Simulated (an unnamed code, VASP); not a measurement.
## One calculation of LiHF2, two programs

Contents of INCAR:

```
PREC = Accurate
ENCUT = 520
EDIFF = 1E-7
ISMEAR = -1
SIGMA = 0.05
LREAL = False
LASPH = True
NELM = 100
ALGO = Normal
ISIF = 2
LWAVE = False
LCHARG = False
GGA = PE
NBANDS = 17
```

File KPOINTS:

```
regular mesh
0
Gamma
  11 11 11
```

File POSCAR:

```
LiHF2
1.0
    1.4471570544      0.8355165150      4.3076721825
   -1.4471570544      0.8355165150      4.3076721825
    0.0000000000     -1.6710330299      4.3076721825
F Li H
2 1 1
Direct
    0.5866981200      0.5866981200      0.5866981200
    0.4133018800      0.4133018800      0.4133018800
    0.0000000000      0.0000000000      0.0000000000
    0.5000000000      0.5000000000      0.5000000000
```

The input input.yaml:

```yaml
crystal:
  lattice:
    - [1.4471570544, 0.835516515, 4.3076721825]
    - [-1.4471570544, 0.835516515, 4.3076721825]
    - [0.0, -1.6710330299, 4.3076721825]
  atoms:
    - { symbol: F, position: [0.58669812, 0.58669812, 0.58669812] }
    - { symbol: F, position: [0.41330188, 0.41330188, 0.41330188] }
    - { symbol: Li, position: [0.0, 0.0, 0.0] }
    - { symbol: H, position: [0.5, 0.5, 0.5] }
hamiltonian:
  xc: pbe
  pseudopotentials: { kind: paw }
kpoints:
  mp_grid: { grid: [11, 11, 11] }
scf:
  occupations: { method: fermi_dirac, width: 0.05 }
output:
  forces: true
  stress: true
  eigenvalues: true
```

Change from the starting cell: volume scaled by 0.96.

Alike in both runs: task single point; functional PBE; k mesh 11 × 11 × 11; occupations fermi-dirac, width 0.05 eV; no spin polarisation.

```csv
,VASP,unnamed code
version,VASP 6.6.1,unnamed code
potentials or method,"VASP PAW PBE potentials, release 64 (F, Li_sv, H)",unnamed-code PAW
plane-wave cutoff (eV),520,420
valence electrons in the cell,18,18
```

VASP gave:

| Item | Value |
| --- | --- |
| gap on the k mesh at the Fermi level (eV) | 8.68 |
| least direct gap on the mesh (eV) | 8.89 |
| rms of the force components (eV/Å) | 0.171 |

Q: Estimate the unnamed code's values.

A: gap on the k mesh at the Fermi level (eV): 8.70; least direct gap on the mesh (eV): 8.92; rms of the force components (eV/Å): 0.145.

Atom by atom the forces differ by 0.026 eV/Å (rms over components). The functional is the same, so the differences come from potentials, cutoffs and numerics.

Caveats: an odd mesh through Γ misses points on the zone boundary, where band edges often lie (VASP); odd divisions of the mesh miss points on the zone boundary, where band edges often lie, so the gap on the mesh can be too wide (unnamed code).

Time and hardware:

|  | VASP | unnamed code |
| --- | --- | --- |
| wall time | not given | 1.5 s |
| run on | 1 core | 2 threads |
| processor | Intel Xeon Platinum 8488C (Sapphire Rapids) | Arm Neoverse V2 |
| launch command | `mpirun -np 1 vasp_std > vasp.out` | `dft run input.yaml --threads 2 --pin off --max-ram 5120MiB --backend cpu --events-out ev --progress --plain --runs-dir out` |

Each time is that of a single run on a shared host, so it is rough. A run may also have computed things that aren't shown. The unnamed code was a development build.
